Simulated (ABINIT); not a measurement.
# NbAs2 (C2/m) in ABINIT: reference runs

Reference runs on NbAs2: the cell as given.

Everything below comes from runs of ABINIT 10.8.3 (patched build). Logs are shortened: lines on timing, memory, paths and dates and some standing lists are left out, and cuts for length are marked. The log counts tension as positive stress, the text compression.

### Step 1. The structure

The structure is monoclinic, space group C2/m (No. 12). Conventional cell: a = 9.368 Å, b = 3.396 Å, c = 7.799 Å, α = 90.00°, β = 119.42°, γ = 90.00°. Around Nb (site symmetry m) lie 8 As at 2.66 to 2.74 Å and 1 Nb at 3.04 Å. As (site symmetry m) has 1 As at 2.44 Å and 3 Nb at 2.66 to 2.67 Å as nearest neighbours. Around As (site symmetry m) lie 5 Nb at 2.70 to 2.74 Å and 3 As at 2.98 to 3.07 Å.

### Step 2. Single point, PBEsol

Input file run.abi:

```
pp_dirpath "./"
pseudos "Nb.GGA_PBE-JTH.xml, As.GGA_PBE-JTH.xml"

acell 9.4151344357 9.4151344357 14.737974046
rprim
     0.9401328497    -0.3408081936     0.0000000000
     0.9401328497     0.3408081936     0.0000000000
    -0.4912078347     0.0000000000     0.8710424003
ntypat 2
znucl 41 33
natom 6
typat 1 1 2 2 2 2
xred
     0.8426000000     0.8426000000     0.8035000000
     0.1574000000     0.1574000000     0.1965000000
     0.1400000000     0.1400000000     0.5280000000
     0.8600000000     0.8600000000     0.4720000000
     0.5941000000     0.5941000000     0.8916000000
     0.4059000000     0.4059000000     0.1084000000
chkprim 0
chksymtnons 0
tolsym 1.0e-6

ecut 16.0
pawecutdg 32.0
pawxcdev 0

kptopt 1
ngkpt 9 9 4
nshiftk 1
shiftk 0.0 0.0 0.0

ixc -116133

nband 52
occopt 3
tsmear 0.05 eV

nstep 100
tolvrs 1.0e-9

iomode 3
prtwf 0
prtden 0
prteig 0
prtebands 0
enunit 1
```

Potentials or basis: JTH PAW PBE v2.0.

Started as:

```bash
mpirun --bind-to none -np 4 abinit run.abi > log 2>&1
```

run.abo:

```text
.Version 10.8.3 of ABINIT
 Symmetries : space group C2/m (# 12); Bravais mC (1-face-center monocl.)
================================================================================
 Values of the parameters that define the memory need of the present run
     intxc =       0    ionmov =       0      iscf =      17    lmnmax =      18
     lnmax =       6     mgfft =      54  mpssoang =       3    mqgrid =    3270
     natom =       6  nloc_mem =       2    nspden =       1   nspinor =       1
    nsppol =       1      nsym =       4    n1xccc =       1    ntypat =       2
    occopt =       3   xclevel =       2
       mpw =        2249          nfft =       69984          nkpt =          95
Pmy_natom=         2
 PAW method is used; the additional fine FFT grid is defined by:
   mgfftf=        80    nfftf =    184320
================================================================================
================================================================================

--------------------------------------------------------------------------------
------------- Echo of variables that govern the present computation ------------
--------------------------------------------------------------------------------
 -outvars: echo values of preprocessed input variables --------
            acell      9.4151344357E+00  9.4151344357E+00  1.4737974046E+01 Bohr
              amu      9.29063800E+01  7.49215900E+01
          chkprim           0
      chksymtnons           0
             ecut      1.60000000E+01 Hartree
           enunit           1
                       outvar_i_n : Printing only first  50 k-points.
              ixc     -116133
                       outvar_i_n : Printing only first  50 k-points.
         kptrlatt        9    0    0      0    9    0      0    0    4
          kptrlen      5.77575893E+01
            natom           6
            nband          52
            ngfft          36      36      54
          ngfftdg          48      48      80
             nkpt          95
            nstep         100
             nsym           4
           ntypat           2
                       prtocc : prtvol=0, do not print more k-points.
           occopt           3
        pawecutdg      3.20000000E+01 Hartree
         pawxcdev           0
           prtden           0
        prtebands           0
           prteig           0
            prtwf           0
            rprim      9.4013284970E-01 -3.4080819360E-01  0.0000000000E+00
                       9.4013284970E-01  3.4080819360E-01  0.0000000000E+00
                      -4.9120783470E-01  0.0000000000E+00  8.7104240030E-01
          spgroup          12
           tolsym      1.00000000E-06
           tolvrs      1.00000000E-09
[... 198 lines left out ...]
 length scales=  9.415134435700  9.415134435700 14.737974046000 bohr
              =  4.982274577580  4.982274577580  7.798999994732 angstroms
 Fermi (or HOMO) energy (eV) =   9.77278   Average Vxc (eV)= -11.33873
 Eigenvalues (   eV  ) for nkpt=  95  k points:
 kpt#   1, nband= 52, wtk=  0.00309, kpt=  0.0000  0.0000  0.0000 (reduced coord)
 -45.11817  -45.08975  -25.78603  -25.72745  -25.72199  -25.70505  -25.67575  -25.64348
 -25.63319  -25.63316  -25.62607  -25.60002  -25.49475  -25.48408  -25.48040  -25.47838
 -25.45981  -25.45171  -25.45079  -25.45069  -25.44337  -25.42985  -21.38706  -21.26994
 -21.24134  -21.15236  -21.12361  -21.06272   -4.02738   -2.09379   -0.38985    1.23257
   3.80597    4.68586    5.15487    7.11439    7.83389    7.83720    7.99009    8.01139
   8.66067    8.90508    9.57470   10.54906   10.95034   11.69982   12.58155   12.73026
  13.33652   13.39028   14.39850   14.89697
 prteigrs : prtvol=0 or 1, do not print more k-points.

--- !EnergyTerms
iteration_state     : {dtset: 1, }
comment             : Components of total free energy in Hartree
kinetic             :  4.20729320543524E+01
hartree             :  1.38626694949496E+02
xc                  : -2.17327433077451E+01
Ewald energy        : -3.54422669628638E+02
psp_core            :  1.47487439695217E+01
local_psp           : -4.11616353547249E+02
PAW spherical_terms :  2.17648816902134E+01
internal            : -5.70558513820049E+02
'-kT*entropy'       : -1.85562770364885E-04
total_energy        : -5.70558699382819E+02
total_energy_eV     : -1.55256931449105E+04
...

--- !EnergyTermsDC
iteration_state     : {dtset: 1, }
comment             : '"Double-counting" decomposition of free energy'
band_energy         : -4.82771711915346E+01
Ewald energy        : -3.54422669628638E+02
psp_core            :  1.47487439695217E+01
xc_dc               : -1.33672529310455E+02
PAW spherical_terms : -4.89348877505230E+01
internal            : -5.70558513911629E+02
'-kT*entropy'       : -1.85562770364885E-04
total_energy_dc     : -5.70558699474399E+02
total_energy_dc_eV  : -1.55256931474025E+04
...

--- !EnergyTermsWithPAWCore
iteration_state     : {dtset: 1, }
comment             : 'Components of total free energy, including PAW core contributions'
Total energy        : -1.66735161308888E+04
Total energy DC     : -1.66735161309804E+04
Total energy (eV)   : -4.53709487516209E+05
Total energy DC (eV): -4.53709487518701E+05
...

 Cartesian components of stress tensor (hartree/bohr^3)
  sigma(1 1)=  7.04825636E-05  sigma(3 2)=  0.00000000E+00
  sigma(2 2)=  1.02991643E-04  sigma(3 1)=  3.57998178E-06
  sigma(3 3)=  8.37153369E-05  sigma(2 1)=  0.00000000E+00

-Cartesian components of stress tensor (GPa)         [Pressure= -2.5223E+00 GPa]
- sigma(1 1)=  2.07366861E+00  sigma(3 2)=  0.00000000E+00
- sigma(2 2)=  3.03011874E+00  sigma(3 1)=  1.05326700E-01
- sigma(3 3)=  2.46299025E+00  sigma(2 1)=  0.00000000E+00

== END DATASET(S) ==============================================================
================================================================================

 -outvars: echo values of variables after computation  --------
            acell      9.4151344357E+00  9.4151344357E+00  1.4737974046E+01 Bohr
           etotal     -5.7055869947E+02
            fcart      2.5542656272E-04  1.3688580382E-19  2.1658741965E-03
                      -2.5542656272E-04  1.8738878051E-19 -2.1658741965E-03
                       3.7838520523E-03 -4.4111721331E-20  1.0350076021E-03
                      -3.7838520523E-03 -7.1285766457E-19 -1.0350076021E-03
                      -5.3087529822E-04  2.8809490880E-19  1.4934581327E-03
                       5.3087529822E-04  1.4459989278E-19 -1.4934581327E-03
            rprim      9.4013284970E-01 -3.4080819360E-01  0.0000000000E+00
                       9.4013284970E-01  3.4080819360E-01  0.0000000000E+00
                      -4.9120783470E-01  0.0000000000E+00  8.7104240030E-01
           strten      7.0482563589E-05  1.0299164269E-04  8.3715336903E-05
                       0.0000000000E+00  3.5799817829E-06  0.0000000000E+00
           xangst      4.8153246194E+00  5.0161582250E-17  5.4583841491E+00
                       7.2174547354E-01  2.0210395039E-17  1.3348755262E+00
                      -7.1121098828E-01 -1.4268248706E-17  3.5868411086E+00
                       6.2482810813E+00  3.2021979906E-17  3.2064185668E+00
                       2.1498716969E+00  1.6471750791E-16  6.0568703265E+00
                       3.3871983961E+00 -4.7216563263E-17  7.3638934881E-01
             xred      8.4260000000E-01  8.4260000000E-01  8.0350000000E-01
                       1.5740000000E-01  1.5740000000E-01  1.9650000000E-01
                       1.4000000000E-01  1.4000000000E-01  5.2800000000E-01
                       8.6000000000E-01  8.6000000000E-01  4.7200000000E-01
                       5.9410000000E-01  5.9410000000E-01  8.9160000000E-01
                       4.0590000000E-01  4.0590000000E-01  1.0840000000E-01
 Calculation completed.
```

It took 97 s on 4 MPI ranks of AMD EPYC 9R45 (Zen 5), shared host; peak memory 0.76 GiB.

What came out:

```
Free energy                                           : -15525.6931 eV
Pressure                                              : -2.5 GPa
Largest force                                         : 0.202 eV/Å
Band gap on the k mesh                                : none (metal or under the smearing width)
Valence electrons inside the program's atomic spheres : Nb 10.14; As 12.67, 12.68
```

Forces on the atoms (eV/Å):
```
Nb   0.013  0.000  0.111
Nb  -0.013  0.000 -0.111
As   0.195  0.000  0.053
As  -0.195  0.000 -0.053
As  -0.027  0.000  0.077
As   0.027  0.000 -0.077
```

Caveat: the PAW data sets were made with another functional, which shifts forces and pressure a little.
